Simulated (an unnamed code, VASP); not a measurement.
**Two plane-wave programs on HBr**

```
H Br
1.0
     3.06000   -2.72000    0.00000
     3.06000    2.72000    0.00000
     0.00000    0.00000    5.61400
H Br
2 2
Direct
  0.92500 0.07500 0.82100
  0.07500 0.92500 0.32100
  0.75000 0.25000 0.00000
  0.25000 0.75000 0.50000
```

Alike in both runs: task single point; functional PBEsol; k mesh 6 × 6 × 4; occupations gaussian, width 0.05 eV; no spin polarisation.

```csv
,VASP,unnamed code
version,VASP 6.6.1,unnamed code
potentials or method,"VASP PAW PBE potentials, release 64 (H, Br)","scalar-relativistic, plane waves, PAW"
plane-wave cutoff (eV),520,420
valence electrons in the cell,16,16
```

|  | VASP | unnamed code | unnamed code less VASP |
| --- | --- | --- | --- |
| gap on the k mesh at the Fermi level (eV) | 4.62 | 4.62 | +0.005 |
| least direct gap on the mesh (eV) | 4.62 | 4.62 | +0.005 |
| pressure (GPa) | 2.7 | 2.7 | -0.01 |
| largest component of the traceless stress (GPa) | 2.50 | 2.46 | -0.046 |
| rms of the force components (eV/Å) | 1.043 | 1.025 | -0.0171 |

Atom by atom the forces differ by 0.017 eV/Å (rms over components). The functional is the same, so the differences come from potentials, cutoffs and numerics.

Caveats: the PAW data sets were made with another functional, which shifts forces and pressure a little (VASP). PBEsol gaps usually lie below the measured ones, often by a third to a half.

Run times:

- unnamed code: 4.3 s of wall time on 1 thread of an Arm Neoverse V1, started by `dft run input.yaml --threads 1 --pin off --max-ram 2560MiB --backend cpu --events-out ev --progress --plain --runs-dir out`.

Each time is that of a single run on a shared host, so it is rough. A run may also have computed things that aren't shown. The unnamed code was a development build.
